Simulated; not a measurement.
# MoSe2: stress in a strained cell

Aim: deform MoSe2 (zz strain of +3 %) and compute stress, forces and field gradients with LAPW, PAW and all-electron datasets made for the crystal.

Program: an electronic-structure code. Level of theory: DFT LDA, scalar-relativistic. These are calculated values, not measurements.

**1. The structure to begin with**

It takes space group R3m (No. 160, trigonal). The conventional cell has a = 3.292 Å, b = 3.292 Å, c = 19.392 Å, α = 90.00°, β = 90.00°, γ = 120.00°. Mo (site symmetry 3m) has 6 Se at 2.49 Å as nearest neighbours. Se (site symmetry 3m) is surrounded by 3 Mo at 2.49 Å.

Structure file:

```cif
data_structure
_symmetry_space_group_name_H-M 'P 1'
_symmetry_Int_Tables_number 1
_cell_length_a 6.7376
_cell_length_b 6.7376
_cell_length_c 6.7376
_cell_angle_alpha 28.281
_cell_angle_beta 28.281
_cell_angle_gamma 28.281
_cell_volume 60.67
loop_
_atom_site_label
_atom_site_type_symbol
_atom_site_fract_x
_atom_site_fract_y
_atom_site_fract_z
_atom_site_occupancy
Mo1 Mo 0.66670 0.66670 0.66670 1
Se1 Se 0.25037 0.25037 0.25037 1
Se2 Se 0.41670 0.41670 0.41670 1
```

Atoms are numbered in the order of the input: Mo1, Se2, Se3.

**2. The deformed structure**

Space group R3m before, R3m after.

**3. All-electron LAPW**

Contents of input.yaml:

```yaml
crystal:
  lattice:
    - [1.6460009463, 0.9503190894, 6.65792]
    - [-1.6460009463, 0.9503190894, 6.65792]
    - [0.0, -1.9006381789, 6.65792]
  atoms:
    - { symbol: Mo, position: [0.6667, 0.6667, 0.6667] }
    - { symbol: Se, position: [0.2503666667, 0.2503666667, 0.2503666667] }
    - { symbol: Se, position: [0.4167, 0.4167, 0.4167] }
kpoints:
  mp_grid: { grid: [13, 13, 13] }
  band_path:
    path:
      - [0.0, 0.0, 0.0]
      - [-0.5, -0.5, -0.5]
      - [-0.5, -0.1802488786, -0.8197511214]
      - [-0.1802488786, 0.1802488786, -0.5]
      - [0.0, 0.0, -0.5]
      - [0.0, 0.0, 0.0]
      - [0.0, 0.3401244393, -0.3401244393]
      - [-0.3401244393, 0.0, -0.6598755607]
      - [-0.5, 0.0, -0.5]
    npoints: 5
scf:
  occupations: { method: fermi_dirac, width: 0.08 }
hamiltonian:
  xc: lda
  pseudopotentials: { kind: all_electron, lapw: { basis_error: 0.001 } }
output:
  forces: true
  stress: true
  eigenvalues: true
```

Started as:

```
$ dft run input.yaml --threads 1 --pin off --max-ram 6144MiB --backend cpu --events-out ev --progress --plain --runs-dir out
```

What it wrote, cut to the lines that bear on the results:

```text
LAPW: plane waves up to 8.675 Å⁻¹, error target 1.0e-3 eV per atom; small_component_spin mean_spin; Se in spheres of 1.243 Å, 24 of its electrons in bands, Dirac shells []; Mo in spheres of 1.279 Å, 30 of its electrons in bands, Dirac shells []
[...]
Pseudopotentials: kind: all_electron
Pseudopotential: Mo, LAPW, valence charge 30, Koelling and Harmon's equation, gaussian nucleus
Pseudopotential: Se, LAPW, valence charge 24, Koelling and Harmon's equation, gaussian nucleus
Functional definition: SPW92
[...]
Crystal: 3 atoms, lattice volume = 62.487 Å³
Basis set: ecut = 286.7207282879767 eV, 709 PW (Γ), FFT grids on a1−a3, a2−a3, a3, exchange–correlation at level 2
Bands: 47, of which v1, the nominal top of the filled ones, is band 39 counted from 1 (38 counted from 0)
Symmetry: 6 space group operations
Space group: R3m (ITA 160), of the structure as read, at distance tolerance 4.0e-5 Å
k-points: 231 of 2197 (time reversal used)
[...]
SCF iter   1: F=—  HF=-242147.888860 eV  |F-HF|=—  |Δ(HF+E_count)|=         —  Δρ=5.02e-2  dr2=2.11e0  ethr=2.71e-3  ⟨swp⟩=2.0  Hψ=67319  notcnv=0
[...]
the basis was enlarged: its passes take 60.7 KiB over the memory plan, 1 of 1 planned eigensolver slots
[...]
SCF iter  11: F=-242146.894075 eV  HF=-242146.894075 eV  |F-HF|=3.35e-9  |Δ(HF+E_count)|=   2.62e-9  Δρ=3.37e-6  dr2=1.04e-8  ethr=1.24e-10  ⟨swp⟩=2.2  Hψ=32159  notcnv=0
[...]
NSCF: frozen V_eff on 41 k-points
SCF converged after 11 iterations
Free energy (F): -242146.894075 eV
[...]
E sigma→0 (E₀):  -242146.894039 eV
Entropy (-TS):   -0.000072 eV (-0.024 meV/atom)
Fermi energy:    12.978354 eV
[...]
--- Forces (eV/Å), atoms counted from 1 ---
  atom   1  Mo    -0.00000000    -0.00000000     0.09812831
  atom   2  Se     0.00000000    -0.00000000     0.22777768
  atom   3  Se     0.00000000     0.00000000    -0.32590168
[...]
--- Stress (GPa, compression-positive) ---
       -3.893845      -0.000000       0.000000
       -0.000000      -3.893845      -0.000000
        0.000000      -0.000000      -3.772568
  P = ⅓ Tr σ = -3.8534 GPa (-38.534 kbar)
--- Band table (eV; the first three rows and the last of 231) ---
[...]
```

Wall time 3.9 min (1 thread of Intel Xeon Platinum 8488C (Sapphire Rapids), shared host); peak memory 1.2 GiB.

This run gives: pressure -3.85 GPa; gap 0.98 eV, indirect from T to Γ–S0; largest force 0.326 eV/Å.

**4. PAW with frozen cores**

Contents of input.yaml:

```yaml
crystal:
  lattice:
    - [1.6460009463, 0.9503190894, 6.65792]
    - [-1.6460009463, 0.9503190894, 6.65792]
    - [0.0, -1.9006381789, 6.65792]
  atoms:
    - { symbol: Mo, position: [0.6667, 0.6667, 0.6667] }
    - { symbol: Se, position: [0.2503666667, 0.2503666667, 0.2503666667] }
    - { symbol: Se, position: [0.4167, 0.4167, 0.4167] }
kpoints:
  mp_grid: { grid: [13, 13, 13] }
scf:
  occupations: { method: fermi_dirac, width: 0.08 }
hamiltonian:
  xc: lda
  pseudopotentials: { kind: paw }
output:
  forces: true
  stress: true
  eigenvalues: true
  efg: { contact_densities: true }
  write_density: true
  write_potential: true
  elf: true
  volumetric_format: npy
```

Started as:

```
$ dft run input.yaml --threads 1 --pin off --max-ram 6144MiB --backend cpu --events-out ev --progress --plain --runs-dir out
```

What it wrote, cut to the lines that bear on the results:

```text
[...]
Mo: output.efg is read without spin–orbit coupling, which moves field gradients at and beside such atoms by some per cent and up to a factor of two; PAW files take it under magnetization.noncollinear and magnetization.spin_orbit
[...]
Pseudopotentials: kind: paw
Pseudopotential: Mo, paw, valence charge 14, recommended cutoff 420 eV (normal)
Pseudopotential: Se, paw, valence charge 16, recommended cutoff 420 eV (normal)
[... 1 set-up line as earlier in the session ...]
[...]
Crystal: 3 atoms, lattice volume = 62.487 Å³
Basis set: ecut = 420 eV, 1241 PW (Γ), FFT grids on a1−a2, a2, −a2+a3
Bands: 28, of which v1, the nominal top of the filled ones, is band 23 counted from 1 (22 counted from 0)
[... 2 set-up lines as earlier in the session ...]
k-points: 231 of 2197 (time reversal used)
[...]
  atom   1  Mo     0.00000000    -0.00000000     0.09787347
  atom   2  Se     0.00000000    -0.00000000     0.23163160
  atom   3  Se     0.00000000     0.00000000    -0.32961062
[...]
--- Stress (GPa, compression-positive) ---
       -3.922329       0.000000       0.000000
        0.000000      -3.922329      -0.000000
        0.000000      -0.000000      -3.808655
  P = ⅓ Tr σ = -3.8844 GPa (-38.844 kbar)
--- PAW observables at the nuclei: V_zz in 10²¹ V/m², potentials from the cell's mean, atoms counted from 1 ---
  atom   1  Mo V_zz =    -6.824139   η = 0.0000   by run symmetry: allowed
            electrostatic potential = -6352.235131 V   contact ρ = 592706.759002 e/Å³
  atom   2  Se V_zz =    -9.887706   η = 0.0000   by run symmetry: allowed
            electrostatic potential = -4713.461199 V   contact ρ = 261632.556370 e/Å³
  atom   3  Se V_zz =    -9.950300   η = 0.0000   by run symmetry: allowed
            electrostatic potential = -4713.456895 V   contact ρ = 261632.612624 e/Å³
--- Band table (eV; the first three rows and the last of 231) ---
[...]
```

It took 34 s on 1 thread of Intel Xeon Platinum 8488C (Sapphire Rapids), shared host; peak memory 0.7 GiB.

Result: pressure -3.88 GPa; gap on the k mesh 0.99 eV (an odd mesh misses the zone boundary); largest force 0.330 eV/Å; Vzz Mo1 -6.82 (η = 0.00), Se2 -9.89 (η = 0.00), Se3 -9.95 (η = 0.00) (10²¹ V/m²).

The fields are shown in the conventional cell of this run's space group, carried over from its grid by interpolation.

Density in a lattice plane of the grid's cell (edges 3.29 and 19.97 Å, at 0.000 of the third edge), which holds Mo and Se.

Ten even steps from '0' (0.02 e/Å³) to '9' (40.89 e/Å³):
```
000000
000000
000000
000000
000000
000000
100000
000000
000000
000000
000000
400000
000000
000000
910001
000000
000000
000000
000000
000000
```
Columns run along the first of these edges and rows up along the second, over one cell in 6 and 20 even steps from the bottom left corner. Atoms in the plane (fractional): Mo at (0.00, 0.67), Se at (0.00, 0.25), Se at (0.00, 0.42).

ELF in the same plane.

Values, 12 rows by 6 columns:
```
0.05 0.24 0.66 0.77 0.66 0.24
0.01 0.01 0.03 0.05 0.03 0.01
0.18 0.35 0.66 0.71 0.66 0.35
0.25 0.73 0.23 0.30 0.23 0.73
0.18 0.35 0.66 0.71 0.66 0.35
0.27 0.11 0.04 0.04 0.03 0.11
0.12 0.63 0.65 0.17 0.65 0.63
0.18 0.18 0.21 0.38 0.21 0.18
0.11 0.63 0.65 0.17 0.65 0.63
0.27 0.12 0.03 0.04 0.04 0.11
0.05 0.24 0.66 0.77 0.66 0.24
0.41 0.29 0.21 0.29 0.20 0.29
```
Columns run along the first of these edges and rows up along the second, over one cell in 6 and 12 even steps from the bottom left corner. Atoms in the plane (fractional): Mo at (0.00, 0.67), Se at (0.00, 0.25), Se at (0.00, 0.42).

Both are smooth fields of the valence electrons: close to the nuclei they are not physical.

Maxima of ELF outside the ion cores: 0.89 beside Se, off the lines to its neighbours, 0.9 Å from Se; 0.79 on the Se–Mo line, 0.9 Å from Se.

**5. Datasets made for this crystal**

input.yaml, as its differences from that of step 4:

```diff
@@ -15,3 +15,3 @@
   xc: lda
-  pseudopotentials: { kind: paw }
+  pseudopotentials: { kind: all_electron, datasets: crystal }
 output:
@@ -21,5 +21 @@
   efg: { contact_densities: true }
-  write_density: true
-  write_potential: true
-  elf: true
-  volumetric_format: npy
```

Started as:

```
$ dft run input.yaml --threads 1 --pin off --max-ram 6144MiB --backend cpu --events-out ev --progress --plain --runs-dir out
```

What it wrote, cut to the lines that bear on the results:

```text
[...]
band count auto-derived: 15 (N_el = 18.0; filled up to band 9; 13 by the electrons, moments and atoms)
Mo: output.efg is read without spin–orbit coupling, which moves field gradients at and beside such atoms by some per cent and up to a factor of two; PAW files take it under magnetization.noncollinear and magnetization.spin_orbit
[...]
[... 1 set-up line as earlier in the session ...]
Pseudopotential: Mo, paw, valence charge 14, recommended cutoff 280 eV (normal), Koelling and Harmon's equation, gaussian nucleus
Pseudopotential: Se, paw, valence charge 16, recommended cutoff 280 eV (normal), Koelling and Harmon's equation, gaussian nucleus
[... 1 set-up line as earlier in the session ...]
[...]
Crystal: 3 atoms, lattice volume = 62.487 Å³
Basis set: ecut = 280 eV, 685 PW (Γ), FFT grids on a1−a3, a2−a3, a3
Bands: 15, of which v1, the nominal top of the filled ones, is band 9 counted from 1 (8 counted from 0)
[...]
       -3.896065      -0.000000       0.000000
       -0.000000      -3.896065      -0.000000
       -0.000000      -0.000000      -3.773923
  P = ⅓ Tr σ = -3.8554 GPa (-38.554 kbar)
  It holds what live shells' own plane waves past their cutoff add
--- PAW observables at the nuclei: V_zz in 10²¹ V/m², potentials from the cell's mean, atoms counted from 1 ---
  atom   1  Mo V_zz =    -6.928559   η = 0.0000   by run symmetry: allowed
            electrostatic potential = -6348.270224 V   contact ρ = 592748.451460 e/Å³
  atom   2  Se V_zz =    -9.995129   η = 0.0000   by run symmetry: allowed
            electrostatic potential = -4709.939565 V   contact ρ = 261698.257820 e/Å³
  atom   3  Se V_zz =   -10.054000   η = 0.0000   by run symmetry: allowed
            electrostatic potential = -4709.938235 V   contact ρ = 261698.314570 e/Å³
--- Band table (eV; the first three rows and the last of 231) ---
  k-point 0: bands = ["-2.1734", "-0.8990", "6.2947", "10.0924", "10.0924", "11.0816", "11.0816", "11.5449", "11.5927", "15.0986", "15.0986", "15.4531", "15.4531"]
[...]
```

It took 54 s on 1 thread of Intel Xeon Platinum 8488C (Sapphire Rapids), shared host; peak memory 1.4 GiB.

In short: pressure -3.86 GPa; gap on the k mesh 0.99 eV (an odd mesh misses the zone boundary); largest force 0.326 eV/Å; Vzz Mo1 -6.93 (η = 0.00), Se2 -10.00 (η = 0.00), Se3 -10.05 (η = 0.00) (10²¹ V/m²).

**6. Stress and forces compared**

Stress (GPa, compression positive):

| method | xx | yy | zz | yz | xz | xy |
| --- | --- | --- | --- | --- | --- | --- |
| LAPW | -3.89 | -3.89 | -3.77 | 0.00 | 0.00 | 0.00 |
| PAW | -3.92 | -3.92 | -3.81 | 0.00 | 0.00 | 0.00 |
| crystal datasets | -3.90 | -3.90 | -3.77 | 0.00 | 0.00 | 0.00 |

Forces (eV/Å):

| atom | LAPW x | LAPW y | LAPW z | PAW x | PAW y | PAW z | crystal datasets x | crystal datasets y | crystal datasets z |
| --- | --- | --- | --- | --- | --- | --- | --- | --- | --- |
| Mo1 | 0.000 | 0.000 | 0.098 | 0.000 | 0.000 | 0.098 | 0.000 | 0.000 | 0.098 |
| Se2 | 0.000 | 0.000 | 0.228 | 0.000 | 0.000 | 0.232 | 0.000 | 0.000 | 0.227 |
| Se3 | 0.000 | 0.000 | -0.326 | 0.000 | 0.000 | -0.330 | 0.000 | 0.000 | -0.326 |

```
          method  pressure (GPa)  gap on the k mesh (eV)  largest force (eV/Å)  Vzz Mo1 (10²¹ V/m²)  Vzz Se2 (10²¹ V/m²)  Vzz Se3 (10²¹ V/m²)  SCF cycles, all passes
            LAPW           -3.85                    0.99                 0.326                    –                    –                    –                      11
             PAW           -3.88                    0.99                 0.330                -6.82                -9.89                -9.95                       7
crystal datasets           -3.86                    0.99                 0.326                -6.93               -10.00               -10.05                      12
```

**7. Outcome**

```
                                 quantity                                              value
                                 pressure  LAPW -3.85, PAW -3.88, crystal datasets -3.86 GPa
largest shear or deviatoric stress (LAPW)                                           0.08 GPa
```

In words: The largest part of the stress beyond the pressure is 0.08 GPa in size, in the zz component; the atoms are carried along and not relaxed. No run of the undeformed cell stands beside it, so the pressure holds what the given cell had before the change. PAW: stress within 0.04 GPa of LAPW, forces within 4 meV/Å. Crystal datasets: stress within 0.01 GPa of LAPW, forces within 1 meV/Å.
